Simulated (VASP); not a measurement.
Runs of VASP 6.6.1 on Re2C. Symmetry: P6_3/mmc, No. 194, hexagonal system. Conventional cell: a = 2.856 Å, b = 2.856 Å, c = 9.863 Å, α = 90.00°, β = 90.00°, γ = 120.00°. Re (site symmetry 3m) is surrounded by 3 C at 2.16 Å. C (site symmetry -6m2) has 6 Re at 2.16 Å as nearest neighbours. The cell is a database's computed one.

```tsv
task	level	cell	cutoff (eV)	smearing	gap on the mesh (eV)	pressure (GPa)	relaxed volume (Å³/atom)	largest force (eV/Å)
relaxation of cell and atoms	RPBE	relaxed	600	fermi-dirac 0.05 eV	none	0.0	11.82	-
band structure	revPBE	as given	520	fermi-dirac 0.05 eV	-	(a)	-	0.14
single point	PBE	as given	520	gaussian 0.011 eV	none	(b)	-	0.12
relaxation of cell and atoms	revPBE	relaxed	600	fermi-dirac 0.05 eV	none	0.1	11.78	-
```

Alike in all rows: potentials or basis VASP PAW PBE potentials, release 64 (Re, C); no spin polarisation; k mesh 11 × 11 × 3.

Question: Fill in the values left out.

Answer: (a) 6.3; (b) 3.4.

Caveats: the PAW data sets were made with another functional, which shifts forces and pressure a little (some runs); spin-orbit coupling is left out, which moves the levels of the heavy elements (some runs).

A k mesh can miss the band edges, and the runs leave out spin-orbit coupling on Re.

A gap of «none» marks a metal or a gap under the smearing width.

Wall times with 6 atoms in the input: PBE single point, 89 s; revPBE cell relaxation, 4.4 min; RPBE cell relaxation, 4.6 min; revPBE band structure, 4.7 min. They ran on one MPI rank of Intel Xeon Platinum 8259CL (Skylake/Cascade Lake). Launch command: `mpirun -np 1 vasp_std > vasp.out`. This isn't a like-for-like benchmark. The hosts were shared with other jobs.
